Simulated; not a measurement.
## Ta2O5: energy along a strain

Ta2O5, P2/m, a = 3.839 Å, b = 3.860 Å, c = 6.779 Å, β = 106.4°. The structure is a Materials Project entry; whether it is the stable form wasn't checked. The program: PBEsol, PAW, 420 eV, Γ-centred 8×8×4 mesh on 7 atoms, Gaussian smearing 0.05 eV; no spin polarisation. Cell vectors (Å): 3.839 0.000 -0.027; 0.000 3.860 0.000; -1.865 0.000 6.517. The cell is strained by x per cent times the pattern (1 -1 0 0 0 0) in the order xx yy zz yz xz xy (engineering shears), with fractional coordinates held. y is the free energy over the start, V0 = 13.769 Å³/atom. Points with a strain past 8.5 % were computed too (5) and aren't used here.

```
x (%) y (meV/atom)
-7.50        267.95
-3.75         67.02
 0.00          0.00
 3.75         71.38
 7.50             ?
```

Problem. Fit y = c2 x² + c3 x³ to the other rows, get the stiffness along the pattern, and predict the missing energy.

Solution. Least squares on the rows shown. y = 4.9507 x² + 0.025447 x³. The clamped-ion stiffness p·C·p = 2 × 49.51 eV × 160.2 / 13.769 Å³ = 1152 GPa. At x = 7.50 the fit asked for gives 289.21 meV/atom. The run gave 303.51 meV/atom, so the fit is 14.30 meV/atom too low, 4.7 % of the span of the series, against an rms of 0.77 meV/atom on the fitted rows. The row lies outside the fitted range. With a term in x⁴ added, a fit to the same known rows (none to spare) predicts 302.83 meV/atom, so most of the miss is curvature that the known rows already hold.

Spin–orbit coupling is left out, which can shift energies with elements as heavy as these.

The energy rises steeply for both signs of strain, but stretching a while compressing b costs more than the reverse. Monoclinic symmetry allows this, since the two axes are inequivalent despite their similar lengths. The difference between the signs grows nearly as the cube of the strain, which points to real anharmonicity rather than residual stress at the start. Short-range repulsion rises faster on compression than bonding weakens on extension, so the sign suggests that the Ta–O network resists shortening more strongly along b.

The cubic fit underestimates this asymmetry because its only large strain is negative. There, the missing positive quartic term is partly absorbed as a smaller cubic coefficient, an error that adds to the missing quartic energy when the sign is reversed.

The stiffness of 1152 GPa describes a combination of elastic constants for a nearly volume-conserving distortion, not a bulk modulus. With the oxygens unable to shift, the strain falls directly on strong, polar Ta 5d–O 2p bonds, so the value is an upper bound to the relaxed-ion response.

Timing: 9 of the runs behind this (PBEsol single point; inputs of 7 atoms) needed 3.7 to 11 s of wall time each (median 7.9 s), on 2 threads of AMD EPYC 9R45 (Zen 5) or Arm Neoverse V2. Launch command: `dft run input.yaml --threads 2 --pin off --max-ram 5120MiB --backend cpu --events-out ev --progress --plain --runs-dir out`. The hosts were shared, so the times are rough. The program was a development build.
